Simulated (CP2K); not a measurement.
Write the native input for CP2K 2026.2 that does the following.

```
Task                                   : band structure
Functional                             : PBE
Potentials or basis                    : POTENTIAL_UZH Sn GTH-PBE-q4, S GTH-PBE-q6; TZVP-MOLOPT-PBE-GTH basis
Density cutoff                         : 6123 eV
k mesh                                 : 8 × 8 × 5
Occupations                            : fermi-dirac, width 0.0259 eV
Spin                                   : no spin polarisation
SCF solver                             : diagonalisation with k points
Quickstep method                       : GPW
EPS_DEFAULT                            : 1.0E-9
EPS_SCF                                : 1.0E-6
MAX_SCF                                : 100
SCF_GUESS                              : ATOMIC
k points reduced by the point group    : yes
Mesh centred on Gamma                  : yes
CHOLESKY                               : OFF
EPS_EIGVAL                             : 1.0E-7
MIXING METHOD                          : BROYDEN_MIXING
MIXING ALPHA                           : 0.4
NBUFFER                                : 8
NGRIDS                                 : 5
Basis sets                             : Sn TZVP-MOLOPT-PBE-GTH-q4, S TZVP-MOLOPT-PBE-GTH-q6
Potentials                             : Sn GTH-PBE-q4 of POTENTIAL_UZH, S GTH-PBE-q6 of POTENTIAL_UZH
ADDED_MOS                              : [12]
Points a segment of the path (NPOINTS) : 8
Bands added on the path                : 4
REL_CUTOFF (Ry)                        : 60 Ry
MIXING BETA (1/bohr)                   : 1.5 1/bohr
CUTOFF of the grids                    : 450 Ry
```

SnS2 (Berndtite-2T):

```
CELL_PARAMETERS angstrom
3.63900 0.00000 0.00000
-1.81950 3.15147 0.00000
0.00000 0.00000 5.86800
ATOMIC_POSITIONS crystal
Sn 0.00000 0.00000 0.00000
S 0.66667 0.33333 0.75000
S 0.33333 0.66667 0.25000
```

One way to write it, as run:

sns2_bands.inp

```
&GLOBAL
  PROJECT sns2_bands
  RUN_TYPE ENERGY_FORCE
  PRINT_LEVEL LOW
&END GLOBAL
&FORCE_EVAL
  METHOD QS
  STRESS_TENSOR ANALYTICAL
  &DFT
    BASIS_SET_FILE_NAME BASIS_MOLOPT_UZH
    POTENTIAL_FILE_NAME POTENTIAL_UZH
    &MGRID
      CUTOFF 450
      REL_CUTOFF 60
      NGRIDS 5
    &END MGRID
    &QS
      METHOD GPW
      EPS_DEFAULT 1.0E-9
    &END QS
    &KPOINTS
      SCHEME MONKHORST-PACK 8 8 5
      GAMMA_CENTERED T
      SYMMETRY T
      SYMMETRY_BACKEND SPGLIB
    &END KPOINTS
    &SCF
      SCF_GUESS ATOMIC
      EPS_SCF 1.0E-6
      MAX_SCF 100
      ADDED_MOS 12
      CHOLESKY OFF
      EPS_EIGVAL 1.0E-7
      &DIAGONALIZATION ON
        ALGORITHM STANDARD
      &END DIAGONALIZATION
      &MIXING ON
        METHOD BROYDEN_MIXING
        ALPHA 0.4
        BETA 1.5
        NBUFFER 8
      &END MIXING
      &SMEAR ON
        METHOD FERMI_DIRAC
        ELECTRONIC_TEMPERATURE [K] 300.557
      &END SMEAR
    &END SCF
    &XC
      &XC_FUNCTIONAL PBE
      &END XC_FUNCTIONAL
    &END XC
    &PRINT
      &KPOINTS ON
      &END KPOINTS
      &MULLIKEN ON
      &END MULLIKEN
      &MO ON
        ENERGIES T
        OCCUPATION_NUMBERS T
        &EACH
          QS_SCF 0
        &END EACH
        ADD_LAST NUMERIC
      &END MO
      &LOWDIN ON
      &END LOWDIN
      &HIRSHFELD ON
        SHAPE_FUNCTION DENSITY
      &END HIRSHFELD
      &BAND_STRUCTURE
        FILE_NAME bands.bs
        ADDED_MOS 4
        &KPOINT_SET
          UNITS B_VECTOR
          NPOINTS 8
          SPECIAL_POINT GAMMA 0.00000000 0.00000000 0.00000000
          SPECIAL_POINT M 0.50000000 0.00000000 0.00000000
          SPECIAL_POINT K 0.33333333 0.33333333 0.00000000
          SPECIAL_POINT GAMMA 0.00000000 0.00000000 0.00000000
          SPECIAL_POINT A 0.00000000 0.00000000 0.50000000
          SPECIAL_POINT L 0.50000000 0.00000000 0.50000000
          SPECIAL_POINT H 0.33333333 0.33333333 0.50000000
          SPECIAL_POINT A 0.00000000 0.00000000 0.50000000
        &END KPOINT_SET
        &KPOINT_SET
          UNITS B_VECTOR
          NPOINTS 8
          SPECIAL_POINT L 0.50000000 0.00000000 0.50000000
          SPECIAL_POINT M 0.50000000 0.00000000 0.00000000
        &END KPOINT_SET
        &KPOINT_SET
          UNITS B_VECTOR
          NPOINTS 8
          SPECIAL_POINT K 0.33333333 0.33333333 0.00000000
          SPECIAL_POINT H 0.33333333 0.33333333 0.50000000
        &END KPOINT_SET
      &END BAND_STRUCTURE
    &END PRINT
  &END DFT
  &SUBSYS
    &CELL
      A 3.6390000000 0.0000000000 0.0000000000
      B -1.8195000000 3.1514664444 0.0000000000
      C 0.0000000000 0.0000000000 5.8680000000
      PERIODIC XYZ
    &END CELL
    &COORD
      SCALED
      Sn  0.0000000000 0.0000000000 0.0000000000
      S   0.6666666667 0.3333333333 0.7500000000
      S   0.3333333333 0.6666666667 0.2500000000
    &END COORD
    &KIND Sn
      BASIS_SET TZVP-MOLOPT-PBE-GTH-q4
      POTENTIAL GTH-PBE-q4
    &END KIND
    &KIND S
      BASIS_SET TZVP-MOLOPT-PBE-GTH-q6
      POTENTIAL GTH-PBE-q6
    &END KIND
    &PRINT
      &ATOMIC_COORDINATES ON
      &END ATOMIC_COORDINATES
      &CELL ON
      &END CELL
    &END PRINT
  &END SUBSYS
  &PRINT
    &FORCES ON
    &END FORCES
    &STRESS_TENSOR ON
    &END STRESS_TENSOR
  &END PRINT
&END FORCE_EVAL
```

Potentials or basis: POTENTIAL_UZH Sn GTH-PBE-q4, S GTH-PBE-q6; TZVP-MOLOPT-PBE-GTH basis.

Launch:

```bash
$ OMP_NUM_THREADS=2 cp2k.psmp -i sns2_bands.inp -o sns2_bands.out
```

Results of the run:

```json
{
 "Pressure": "5.8 GPa",
 "Largest force": "0.523 eV/Å",
 "Band gap on the k mesh": "1.38 eV, indirect (least direct gap 1.87 eV)",
 "Band gap along the path": "1.35 eV, indirect (least direct gap 1.87 eV)",
 "Mulliken charges": "Sn +0.66; S -0.33 e",
 "Hirshfeld charges": "Sn +0.29; S -0.14 e"
}
```

Caveat: Mulliken charges move with the basis; spin-orbit coupling is left out, which moves the levels of the heavy elements; this functional lacks dispersion, which binds the layers, so the pressure and a relaxed spacing across them are unreliable; the basis of atomic orbitals isn't converged, which shifts pressures, moduli and gaps.

Run time: 11 s on 2 threads of Arm Neoverse V1, with other jobs on the host, peak memory 0.29 GiB.
